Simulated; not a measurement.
**NbRu3: single point with PBEsol**

NbRu3:

```
Ru Nb
1.0
     2.77506    0.00000    0.00000
    -1.38753    2.40327    0.00000
     0.00000    0.00000    9.01327
Ru Nb
3 1
Direct
  0.33333 0.66667 0.23509
  0.33333 0.66667 0.76491
  0.00000 0.00000 0.00000
  0.00000 0.00000 0.50000
```

The cell comes from a database or a generator and needn't be the stable form of this composition.

* Program: an electronic-structure code
* Task: single point
* Functional: PBEsol
* Potentials or basis: built-in PAW
* Cutoff: 420 eV (not typed: the program's choice for these potentials)
* k mesh: 11 × 11 × 3
* Occupations: fermi-dirac, width 0.05 eV
* Spin: no spin polarisation

```
Pressure               : -12.3 GPa
Largest force          : 0.279 eV/Å
Band gap on the k mesh : none (metal or under the smearing width)
```

Forces on the atoms (eV/Å):
```
Ru   0.000  0.000 -0.279
Ru   0.000  0.000  0.279
Ru   0.000  0.000  0.000
Nb   0.000  0.000  0.000
```

Stress tensor (GPa, compression positive):
```
-12.36   0.00   0.00
  0.00 -12.36   0.00
  0.00   0.00 -12.14
```

Levels at points of the mesh, in eV from the Fermi level:
| k point | band 27 | band 28 | band 29 | band 30 | band 31 | band 32 | band 33 | band 34 |
| --- | --- | --- | --- | --- | --- | --- | --- | --- |
| (0.00, 0.00, 0.00) | -1.86 | -1.86 | -1.51 | -0.85 | -0.85 | -0.14 | -0.14 | 0.98 |

It took 3.2 s on 2 threads of Intel(R) Xeon(R) Platinum 8259CL CPU @ 2.50GHz (Skylake/Cascade Lake) (shared host), peak memory 0.41 GiB.

Caveat: the PAW data sets come from PBE, with cores solved anew for the run's functional, which leaves a small shift of forces and pressure.
